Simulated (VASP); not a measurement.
**Cu3N under changes of volume**

One of the cells (14.070 Å³/atom); the others are scaled copies at fixed shape and fractional positions:

```
Cu N
1.0
     3.83221    0.00000    0.00000
     0.00000    3.83221    0.00000
     0.00000    0.00000    3.83221
Cu N
3 1
Direct
  0.00000 0.00000 0.50000
  0.00000 0.50000 0.00000
  0.50000 0.00000 0.00000
  0.00000 0.00000 0.00000
```

* Program: VASP 6.6.1
* Functional: PBE
* Potentials or basis: VASP PAW PBE potentials, release 64 (Cu, N)
* Cutoff: 520 eV
* k mesh: 7 × 7 × 7
* Occupations: fermi-dirac, width 0.05 eV
* Spin: no spin polarisation

```csv
volume (Å³/atom),energy over the lowest point (meV/atom),pressure (GPa),gap on the mesh (eV)
12.966,37.14,11.4,0.89
13.242,20.25,8.1,0.92
13.518,?,?,?
14.070,0.00,0.0,1.02
14.346,1.66,-2.1,1.05
14.622,6.76,-4.0,1.06
```

Task: What does the run at 13.518 Å³/atom give?

Result: Energy over the lowest point 8.80 meV/atom; pressure 5.1 GPa; gap on the mesh 0.96 eV.

Worked out: A Birch-Murnaghan fit of order 3 (a polynomial in V^(-2/3)) to the other rows has its minimum at 14.09 Å³/atom with B0 = V·E''(V) = 114 GPa and B' = 4.8. It gives 8.81 meV/atom at 13.518 Å³/atom, against the run's 8.80, and -dE/dV = 5.2 GPa, against 5.1. A parabola through the other rows of the gap, of slope 1.63 eV per unit of ln V there, gives 0.96 eV, against the run's 0.96.

Energies are extrapolated to zero smearing.

Caveats: an odd mesh through Γ misses points on the zone boundary, where band edges often lie.

Timing: 6 timed runs behind this (PBE equation of state; inputs of 4 atoms) took 17 to 25 s of wall time each (median 23 s), on one MPI rank of AMD EPYC 9R45 (Zen 5). Launch command: `mpirun -np 1 vasp_std > vasp.out`. The hosts were shared with other jobs, which can slow a run.
